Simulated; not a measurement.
# NbW (Cmmm): a series of runs

One crystal, NbW, is run at these levels: LDA, PBEsol; tasks: band structure.

Program: an electronic-structure code. These are calculated values, not measurements. Logs are shortened: lines on timing, memory, paths and dates and some standing lists are left out, and cuts for length are marked.

### Step 1. The structure

The structure is orthorhombic, space group Cmmm (No. 65). Conventional cell: a = 3.235 Å, b = 4.547 Å, c = 4.598 Å, α = 90.00°, β = 90.00°, γ = 90.00°. Around W (site symmetry mmm) lie 4 W at 2.79 Å and 4 Nb at 2.81 Å. Nb (site symmetry mmm) has 4 Nb at 2.79 Å and 4 W at 2.81 Å as nearest neighbours.

The cell comes from a database or a generator and needn't be the stable form of this composition.

### Step 2. Band structure, LDA

input.yaml reads:

```yaml
crystal:
  lattice:
    - [1.61742925, -2.2736268592, 0.0]
    - [1.61742925, 2.2736268592, 0.0]
    - [0.0, 0.0, 4.5984946638]
  atoms:
    - { symbol: W, position: [0.5, 0.5, 0.5] }
    - { symbol: Nb, position: [0.0, 0.0, 0.0] }
kpoints:
  mp_grid: { grid: [10, 10, 6] }
  band_path:
    path:
      - [0.0, 0.0, 0.0]
      - [0.3765179691, 0.3765179691, 0.0]
      - [0.0, 0.5, 0.0]
      - [0.0, 0.5, 0.5]
      - [0.3765179691, 0.3765179691, 0.5]
      - [0.0, 0.0, 0.5]
      - [0.0, 0.0, 0.0]
      - [-0.5, 0.5, 0.0]
    npoints: 8
scf:
  occupations: { method: fermi_dirac, width: 0.05 }
hamiltonian:
  xc: lda
  pseudopotentials: { kind: all_electron, lapw: { basis_error: 0.001 } }
output:
  forces: true
  stress: true
  eigenvalues: true
```

Potentials or basis: all-electron LAPW, scalar-relativistic.

Launch:

```bash
$ dft run input.yaml --threads 1 --pin off --max-ram 3072MiB --backend cpu --events-out ev --progress --plain --runs-dir out
```

What it wrote:

```text
Warning: RAYON_NUM_THREADS=1 ignored (pool sized by the plan → 1); use --threads N
LAPW: plane waves up to 8.462 Å⁻¹, error target 1.0e-3 eV per atom; small_component_spin mean_spin; Nb in spheres of 1.395 Å, 29 of its electrons in bands, Dirac shells []; W in spheres of 1.395 Å, 38 of its electrons in bands, Dirac shells [] (how accurate: hamiltonian.pseudopotentials.lapw.basis_error, Limitations)
Engine: dft, aarch64-unknown-linux-gnu
Pseudopotentials: kind: all_electron
Pseudopotential: W, LAPW, valence charge 38, lapw/all_electron/scalar/gaussian/W, Koelling and Harmon's equation, gaussian nucleus
Pseudopotential: Nb, LAPW, valence charge 29, lapw/all_electron/scalar/gaussian/Nb, Koelling and Harmon's equation, gaussian nucleus
Functional definition: SPW92
  exchange = slater_x
  correlation = pw_c
Crystal: 2 atoms, lattice volume = 33.821 Å³
Basis set: ecut = 272.80705464648827 eV, 355 PW (Γ), exchange–correlation at level 2
Bands: 41, of which v1, the nominal top of the filled ones, is band 34 counted from 1 (33 counted from 0)
Symmetry: 8 space group operations
Space group: Cmmm (ITA 65), of the structure as read, at distance tolerance 3.2e-5 Å
k-points: 124 of 600
Non-local potential: W, projectors of the file, none
Non-local potential: Nb, projectors of the file, none
Initial density: superposition of atomic densities (chi_scale 0.1, normalization cell, long waves kept (reshape's long-wave potential 0.00 eV rms))
Initial wavefunctions: plane waves of lowest kinetic energy (no species holds an atomic orbital)
Functional: x = slater, c = lda
iter 1 solved again at ethr=2.57e-3 eV; its pass at ethr=1.00e-1 eV (dr2=1.72e0 eV) is discarded
SCF iter   1: F=—  HF=-542784.548916 eV  |F-HF|=—  |Δ(HF+E_count)|=         —  Δρ=5.05e-2  dr2=1.72e0  ethr=2.57e-3  ⟨swp⟩=2.0  Hψ=31182  notcnv=0
preconditioner: auto → Kerker (q_TF=auto, 3.058 Å⁻¹)  [metal: Δε(μ)=0.011 eV  Ē_g=26.782 eV  σ=0.050 eV  W_gap=0.06  n_scr=18 (ndim 8)  ℏωp=38.8 eV  f_vac=0.000  D(μ)=2.39/eV (n_scr^D=22)]
iter 2 solved again at ethr=2.52e-4 eV; its pass at ethr=2.57e-3 eV (dr2=1.69e-1 eV) is discarded
SCF iter   2: F=—  HF=-542783.726365 eV  |F-HF|=—  |Δ(HF+E_count)|=   8.23e-1  Δρ=2.02e-2  dr2=1.69e-1  ethr=2.52e-4  ⟨swp⟩=2.0  Hψ=26119  notcnv=0
SCF iter   3: F=—  HF=-542783.667224 eV  |F-HF|=—  |Δ(HF+E_count)|=   5.91e-2  Δρ=1.51e-2  dr2=1.18e-1  ethr=2.52e-4  ⟨swp⟩=2.0  Hψ=15305  notcnv=0
SCF iter   4: F=—  HF=-542783.651166 eV  |F-HF|=—  |Δ(HF+E_count)|=         —  Δρ=8.70e-3  dr2=2.67e-2  ethr=1.75e-4  ⟨swp⟩=2.0  Hψ=13819  notcnv=0
the basis was enlarged: its passes take 404.8 KiB over the memory plan, 1 of 1 planned eigensolver slots
SCF iter   5: F=—  HF=-542783.645933 eV  |F-HF|=—  |Δ(HF+E_count)|=   5.23e-3  Δρ=4.49e-3  dr2=1.01e-2  ethr=3.98e-5  ⟨swp⟩=2.0  Hψ=14977  notcnv=0
SCF iter   6: F=—  HF=-542783.645123 eV  |F-HF|=—  |Δ(HF+E_count)|=   8.11e-4  Δρ=1.62e-3  dr2=1.23e-3  ethr=1.51e-5  ⟨swp⟩=2.0  Hψ=14465  notcnv=0
SCF iter   7: F=—  HF=-542783.645150 eV  |F-HF|=—  |Δ(HF+E_count)|=   2.78e-5  Δρ=5.78e-4  dr2=1.90e-4  ethr=1.83e-6  ⟨swp⟩=2.0  Hψ=15090  notcnv=0
SCF iter   8: F=—  HF=-542783.645125 eV  |F-HF|=—  |Δ(HF+E_count)|=   2.54e-5  Δρ=1.84e-4  dr2=7.54e-6  ethr=2.84e-7  ⟨swp⟩=2.0  Hψ=15090  notcnv=0
SCF iter   9: F=—  HF=-542783.645126 eV  |F-HF|=—  |Δ(HF+E_count)|=   9.02e-7  Δρ=2.90e-5  dr2=6.53e-7  ethr=1.12e-8  ⟨swp⟩=2.0  Hψ=15090  notcnv=0
SCF iter  10: F=-542783.645126 eV  HF=-542783.645126 eV  |F-HF|=1.91e-8  |Δ(HF+E_count)|=   8.71e-8  Δρ=8.19e-6  dr2=2.56e-8  ethr=9.75e-10  ⟨swp⟩=2.0  Hψ=15090  notcnv=0
SCF 1 converged in 10 iterations: F = -542783.645126 eV  dr2 = 2.56e-8
NSCF: frozen V_eff on 57 k-points
SCF converged after 10 iterations
Free energy (F): -542783.645126 eV
Harris-Foulkes:  -542783.645126 eV  (|F-HF|=1.91e-8)
Internal energy: -542783.632312 eV  (E = F + TS)
E sigma→0 (E₀):  -542783.638719 eV
Entropy (-TS):   -0.012814 eV (-6.407 meV/atom)
Fermi energy:    23.630884 eV
--- Per-component energies (eV) ---
  E_band       = -5779.920818
  E_kinetic    = 598856.139931
  E_xc         = -11705.087293
  E_electrostatic = -1129934.684950  (all electrons and nuclei)
  E_smearing   = -0.012814  (= −TS)
  E_closure    = 0.000000  (closes the sum)
  E_atoms      = -542759.690520  (free atoms, spherical and without spin; not in F)
  Σ components = -542783.645126   (vs F -542783.645126, Δ=0.00e0)
  Basis errors (estimates in eV, not in F): energy 1.8e-4 per atom: plane waves 1.4e-4 (7.4e-5 summed), levels above the bands 1.9e-82, relativity 8.9e-9, radial functions 3.7e-5, core shells 1.4e-6; eigenvalues (radial functions only) 1.8e-6; not estimated: angular momenta, meshes, grids; target (lapw.basis_error) 1.0e-3; muffin-tin radii Nb 1.395 Å, W 1.395 Å
--- Forces (eV/Å), atoms counted from 1 ---
  atom   1  W     -0.00000000     0.00000000     0.00000000
  atom   2  Nb    -0.00000000     0.00000000     0.00000000
  max |Σ_I F_I| component: 1.77e-30 eV/Å
--- Stress (GPa, compression-positive) ---
      -11.628333       0.000000       0.000000
        0.000000     -11.127615       0.000000
        0.000000       0.000000     -11.375991
  P = ⅓ Tr σ = -11.3773 GPa (-113.773 kbar)
--- Band table (eV; the first three rows and the last of 124) ---
  k-point 0: bands = ["-318.1220", "-318.1218", "-318.1194", "-208.4367", "-208.4292", "-208.4004", "-208.3991", "-208.3977", "-168.3870", "-168.3829", "-168.3634", "-168.3631", "-168.3624", "-49.7279", "-30.4231", "-14.0439", "-13.6554", "-13.4528", "-6.5515", "-6.0064", "-5.7639", "-4.0218", "-4.0175", "-4.0151", "-4.0074", "-4.0055", "-4.0018", "-3.9562", "16.0745", "19.2032", "21.2850", "23.5251", "23.5506", "23.6106", "25.5095", "26.4159", "26.5631", "27.0606", "27.7105", "30.1757", "35.4406"]
  k-point 1: bands = ["-318.1220", "-318.1218", "-318.1194", "-208.4367", "-208.4292", "-208.4004", "-208.3991", "-208.3977", "-168.3870", "-168.3829", "-168.3634", "-168.3631", "-168.3624", "-49.7279", "-30.4237", "-14.0331", "-13.6547", "-13.4528", "-6.5758", "-6.0083", "-5.7638", "-4.0219", "-4.0178", "-4.0155", "-4.0074", "-4.0057", "-4.0018", "-3.9567", "16.3532", "19.2882", "21.3881", "23.3571", "23.4892", "23.9004", "24.7055", "26.2810", "26.5575", "26.9985", "27.6041", "29.4194", "36.0709"]
  k-point 2: bands = ["-318.1220", "-318.1218", "-318.1194", "-208.4367", "-208.4292", "-208.4004", "-208.3991", "-208.3977", "-168.3870", "-168.3829", "-168.3634", "-168.3631", "-168.3624", "-49.7279", "-30.4250", "-14.0114", "-13.6533", "-13.4527", "-6.6244", "-6.0123", "-5.7635", "-4.0220", "-4.0183", "-4.0163", "-4.0075", "-4.0060", "-4.0018", "-3.9577", "17.0488", "19.4106", "21.6625", "22.9572", "23.1594", "23.5411", "24.7385", "25.9565", "26.5536", "26.7706", "27.3972", "27.8226", "37.2237"]
  k-point 123: bands = ["-318.1220", "-318.1218", "-318.1194", "-208.4367", "-208.4292", "-208.4004", "-208.3991", "-208.3977", "-168.3870", "-168.3829", "-168.3634", "-168.3631", "-168.3624", "-49.6341", "-30.1435", "-14.3800", "-14.0429", "-13.8389", "-7.1846", "-6.6020", "-6.3554", "-4.0281", "-4.0264", "-4.0241", "-3.9929", "-3.9922", "-3.9878", "-3.9871", "19.8824", "20.4824", "21.1632", "21.4086", "23.7522", "24.3329", "24.4220", "25.4339", "29.5392", "30.1784", "31.1595", "32.2327", "33.7647"]
```

It took 1.7 min on 1 thread of Arm Neoverse N1, shared host; peak memory 0.61 GiB.

Results:

```
Free energy             : -542783.6451 eV
Pressure                : -11.4 GPa
Band gap along the path : none (metal or under the smearing width)
```

Levels at the corners of the path, in eV from the Fermi level:
| point | band 30 | band 31 | band 32 | band 33 | band 34 | band 35 | band 36 | band 37 |
| --- | --- | --- | --- | --- | --- | --- | --- | --- |
| Γ | -4.43 | -2.35 | -0.11 | -0.08 | -0.02 | 1.88 | 2.79 | 2.93 |
| X | -3.55 | -3.27 | -2.28 | 0.24 | 2.86 | 3.07 | 3.40 | 3.89 |
| S | -2.70 | -2.13 | -1.82 | -0.96 | -0.83 | 2.39 | 3.12 | 3.43 |
| R | -4.29 | -2.43 | -2.04 | 1.57 | 2.34 | 2.95 | 2.95 | 3.78 |
| A | -2.18 | -2.10 | -2.04 | -1.91 | -1.80 | 3.46 | 3.46 | 3.84 |
| Z | -4.25 | -1.74 | -0.96 | -0.89 | -0.42 | 2.14 | 2.24 | 2.84 |
| Γ | -4.43 | -2.35 | -0.11 | -0.08 | -0.02 | 1.88 | 2.79 | 2.93 |
| Y | -4.41 | -4.33 | -2.24 | 1.99 | 2.97 | 3.79 | 5.62 | 5.72 |

Caveat: spin-orbit coupling is left out, which moves the levels of the heavy elements.

### Step 3. Band structure, PBEsol

Edit input.yaml of step 2 so:

```diff
@@ -24,3 +24,3 @@
 hamiltonian:
-  xc: lda
+  xc: pbesol
   pseudopotentials: { kind: all_electron, lapw: { basis_error: 0.001 } }
```

Potentials or basis: all-electron LAPW, scalar-relativistic.

Launch:

```bash
$ dft run input.yaml --threads 1 --pin off --max-ram 3072MiB --backend cpu --events-out ev --progress --plain --runs-dir out
```

Wall time 99 s (1 thread of Arm Neoverse N1, shared host); peak memory 0.62 GiB.

The run converged. Its results:

```
Free energy             : -542962.9742 eV
Pressure                : -6.7 GPa
Band gap along the path : none (metal or under the smearing width)
```

Stress tensor (GPa, compression positive):
```
-7.01  0.00  0.00
 0.00 -6.52  0.00
 0.00  0.00 -6.65
```

Levels at the corners of the path, in eV from the Fermi level:
```tsv
point	band 31	band 32	band 33	band 34	band 35	band 36
Γ	-2.32	-0.07	-0.04	0.02	1.82	2.85
X	-3.27	-2.26	0.21	2.88	3.09	3.46
S	-2.12	-1.82	-0.96	-0.84	2.45	3.16
R	-2.41	-2.02	1.50	2.29	3.01	3.01
A	-2.11	-2.03	-1.91	-1.79	3.49	3.49
Z	-1.72	-0.93	-0.88	-0.42	2.18	2.29
Γ	-2.32	-0.07	-0.04	0.02	1.82	2.85
Y	-4.32	-2.22	1.93	3.02	3.85	5.66
```

Caveat: spin-orbit coupling is left out, which moves the levels of the heavy elements.
